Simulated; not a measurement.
NMR crystallography of BaTiO3 with Ga replacing Ba: given against relaxed positions

Start: a supercell of BaTiO3 (cubic perovskite type, Pm-3m) built from a refined structure from the COD, with all atoms left at the host's positions.

Space group Pm-3m (No. 221); a = 8.0120 Å.

```csv
site,Wyckoff,site symmetry,x,y,z
Ga,1a,m-3m,0.0000,0.0000,0.0000
Ba2,3d,4/mm.m,0.0000,0.0000,0.5000
Ba4,3c,4/mm.m,0.0000,0.5000,0.5000
Ba8,1b,m-3m,0.5000,0.5000,0.5000
Ti,8g,.3m,0.7500,0.7500,0.7500
O17,12i,m.m2,0.0000,0.7500,0.7500
O21,12j,m.m2,0.5000,0.7500,0.7500
```

One atom of each set is listed.

Level of theory: DFT, PBE, plane waves and PAW, scalar-relativistic, 420 eV cutoff, Γ-centred 3×3×3 k-points, Fermi–Dirac smearing 0.01 eV, cell charge +1.

The largest force at the start is 0.32 eV/Å. Relaxing the ions at fixed cell moves them by 0.051 Å at most (atom 17, O) and 0.032 Å rms.

```json
{"site": "Ga", "moved (Å)": "0.000", "first shell before": "12 O at 2.83 Å", "first shell after": "12 O at 2.78 Å", "V_zz before (10²¹ V/m²)": "0.00", "η before": "–"}
{"site": "Ba2", "moved (Å)": "0.000", "first shell before": "12 O at 2.83 Å", "first shell after": "12 O at 2.81–2.83 Å", "V_zz before (10²¹ V/m²)": "-1.36", "η before": "0.00"}
{"site": "Ba4", "moved (Å)": "0.000", "first shell before": "12 O at 2.83 Å", "first shell after": "12 O at 2.83–2.88 Å", "V_zz before (10²¹ V/m²)": "-1.34", "η before": "0.00"}
{"site": "Ti", "moved (Å)": "0.028", "first shell before": "6 O at 2.00 Å", "first shell after": "6 O at 1.99–2.02 Å", "V_zz before (10²¹ V/m²)": "0.18", "η before": "0.00"}
{"site": "O17", "moved (Å)": "0.051", "first shell before": "2 Ti at 2.00 Å, angle 180°", "first shell after": "2 Ti at 1.99 Å, angle 178°", "V_zz before (10²¹ V/m²)": "-2.40", "η before": "0.03"}
{"site": "O21", "moved (Å)": "0.020", "first shell before": "2 Ti at 2.00 Å, angle 180°", "first shell after": "2 Ti at 2.02 Å, angle 180°", "V_zz before (10²¹ V/m²)": "2.11", "η before": "0.36"}
```

(1) What are V_zz and η after the relaxation?

Answers

(1) 

```tsv
site	V_zz after	η after	change of V_zz
Ga	0.00	–	0.00
Ba2	-1.40	0.00	-0.04
Ba4	-3.02	0.00	-1.68
Ti	-0.13	0.00	-0.31
O17	-2.59	0.11	-0.19
O21	2.26	0.33	+0.15
```

The largest change of V_zz is on Ba4, from -1.34 to -3.02. In per cent, |V_zz| changes by +7 to +8 on O (all sites that start above 2). V_zz changes sign on Ti (same axis). Other sites without a gradient aren't listed.

The run isn't spin-polarised, and a state with spin may lie lower. The defect repeats with the cell of 40 atoms, so it feels its images: sites between two images don't show the values beside a lone defect, and zeros or small values of η there can come from the images' arrangement. O carries a gradient in the pure host already, so the values there aren't the defect's effect alone. This high-symmetry form of BaTiO3 is unstable when cold, to polar off-centring of Ti. The symmetry of the cell holds that distortion back, wholly or in part, and it would change the field gradients, the more the larger the distortion. A uniform background compensates the cell's charge. The defect cell has no gap above 0.1 eV on its mesh, so the values can hang on the smearing and the k-mesh. Without spin–orbit coupling (the program notes it for Ba) the gradients can shift by some per cent, and by up to a factor of two, as the program warns.
Before: The neighbours have not yet relaxed around the defect (largest force 0.32 eV/Å), so a real crystal will differ.
After: The relaxation keeps the site symmetry m-3m of the start, so the impurity can't leave its site; a distortion that would localise the partly filled state isn't explored.

Of two timed runs behind this (inputs of 40 atoms), the shorter needed 66 s of wall time and the longer 3.6 min, on one thread of Arm Neoverse V1. Launch command: `dft run input.yaml --threads 1 --pin off --max-ram 3072MiB --backend cpu --events-out ev --progress --plain --runs-dir out`. The machines were shared with other jobs. The program was a development build.
